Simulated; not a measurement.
LaF₃

Computed with an electronic-structure code (plane waves, PAW, 420 eV cutoff): PBE with spin–orbit coupling, two-component spinors, 8×8×8 k-mesh, Gaussian smearing of 0.05 eV. The datasets are the program's generated set soft_2.

```
CELL_PARAMETERS angstrom
-1.94280 1.94280 3.34067
1.94280 -1.94280 3.34067
1.94280 1.94280 -3.34067
ATOMIC_POSITIONS crystal
La 0.00000 0.00000 0.00000
F 0.25000 0.75000 0.50000
F 0.75000 0.25000 0.50000
F 0.50000 0.50000 0.00000
```

The chain of runs began from a cell from COD that may be a prediction, expanded in volume.

The run above is the reference. The same cell was run again with other input settings; several of them aren't fit for production, so the rows show the settings' effect and aren't properties of the material.

```tsv
keys changed	outcome	ΔE (meV/atom)	P (GPa)	gap on the mesh (eV)	cell moment (μB)	largest force component (eV/Å)	SCF iterations	rough core-seconds	new warnings
none (reference)	converged	0.0	0.0	4.86	0.00 (no moment typed)	0.000	–	–	–
basis.ecutwfc: 420 → "29.4 Ry"; basis.xc_grid: 4	converged	6.8	0.0	4.86	0.00 (no moment typed)	0.000	10	21	cutoff below recommended
scf.occupations.method: "gaussian" → "methfessel_paxton"; scf.occupations.width: 0.05 → 0.1; scf.algorithm: "density_mixing"; hamiltonian.xc: "pbe" → "lda"	converged	–	-11.1	4.85	0.00 (no moment typed)	0.000	11	29	–
scf.convergence.dr2_threshold: 1e-05	converged	0.0	0.0	4.85	0.00 (no moment typed)	0.000	8	28	force scf threshold loose; stress scf threshold loose
scf.occupations.method: "gaussian" → "cold"; scf.occupations.width: 0.05 → 0.025	converged	0.0	0.0	4.86	0.00 (no moment typed)	0.000	10	20	–
scf.occupations.method: "gaussian" → "methfessel_paxton"	converged	0.0	0.0	4.86	0.00 (no moment typed)	0.000	10	30	–
```

ΔE is the energy with the smearing extrapolated to zero. It is left out where the change alters the Hamiltonian or the spin treatment. The varied runs start from atomic densities (corrected by the program's trained start where that serves), with the default search for lower states unless a row changes it.

Question: What happens with these changes: hamiltonian.xc: "pbe" → "r2scan"; basis.ecutrho_ratio: 4 → 12?

Answer: outcome converged, P (GPa) -3.4, gap on the mesh (eV) 5.67, cell moment (μB) 0.00 (no moment typed), largest force component (eV/Å) 0.000, SCF iterations 8, rough core-seconds 50, new warnings cutoff below recommended.

Question: What happens with these changes: hamiltonian.hubbard: {"sites": [{"species": "La", "l": "f", "u_eff": 2.0}], "double_counting": "fll"}; scf.lower_state_search: "standard"; scf.mixing.algorithm: "msr1"; scf.mixing.beta: 0.2?

Answer: outcome converged, P (GPa) 0.7, gap on the mesh (eV) 5.32, cell moment (μB) 0.00 (no moment typed), largest force component (eV/Å) 0.000, SCF iterations 10, rough core-seconds 60.

2 further runs (cut off, refused for memory, with changed atoms or starts, or in doubt) are left out.

Of the reference: Kohn–Sham gaps of semilocal functionals lie under measured ones, often by a third or more.

Hardware used for the timed runs behind this: 4 threads of Intel Xeon Platinum 8488C (Sapphire Rapids). The hosts were shared with other jobs. The program was a development build.
